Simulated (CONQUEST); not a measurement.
**ScGa3 under changes of volume**

One of the cells (17.167 Å³/atom); the others are scaled copies at fixed shape and fractional positions:

```
Ga Sc
1.0
     4.09500    0.00000    0.00000
     0.00000    4.09500    0.00000
     0.00000    0.00000    4.09500
Ga Sc
3 1
Cartesian
  0.0000 2.0475 2.0475
  2.0475 0.0000 2.0475
  2.0475 2.0475 0.0000
  0.0000 0.0000 0.0000
```

```yaml
Program: CONQUEST 1.3
Functional: PBE
Potentials_or_basis: PseudoDojo NC PBE, DZP, grid of 48 × 48 × 48 points
k_mesh: 7 × 7 × 7
Occupations: fermi-dirac, width 0.05 eV
Spin: no spin polarisation
```

```tsv
volume (Å³/atom)	energy over the lowest point (meV/atom)	pressure (GPa)
16.137	36.23	7.6
16.481	23.18	5.3
16.824	?	?
17.167	4.96	2.8
17.511	1.22	0.8
17.854	0.32	0.0
18.197	0.00	0.0
```

Problem. What does the run at 16.824 Å³/atom give?

Solution. Energy over the lowest point 13.11 meV/atom; pressure 4.4 GPa.

Worked out: A Birch-Murnaghan fit of order 3 (a polynomial in V^(-2/3)) to the other rows has its minimum at 17.92 Å³/atom with B0 = V·E''(V) = 54 GPa and B' = 4.6. It gives 12.53 meV/atom at 16.824 Å³/atom, against the run's 13.11, and -dE/dV = 4.0 GPa, against 4.4.

Energies are extrapolated to zero smearing.

Caveats: the basis of atomic orbitals isn't converged, which shifts pressures, moduli and gaps.

Run times: 7 timed runs behind this (PBE equation of state) needed 83 s to 1.7 min of wall time each (median 92 s), on one thread of AMD EPYC 9R45 (Zen 5). Launch command: `OMP_NUM_THREADS=1 Conquest`. The hosts were shared with other jobs, which can slow a run.
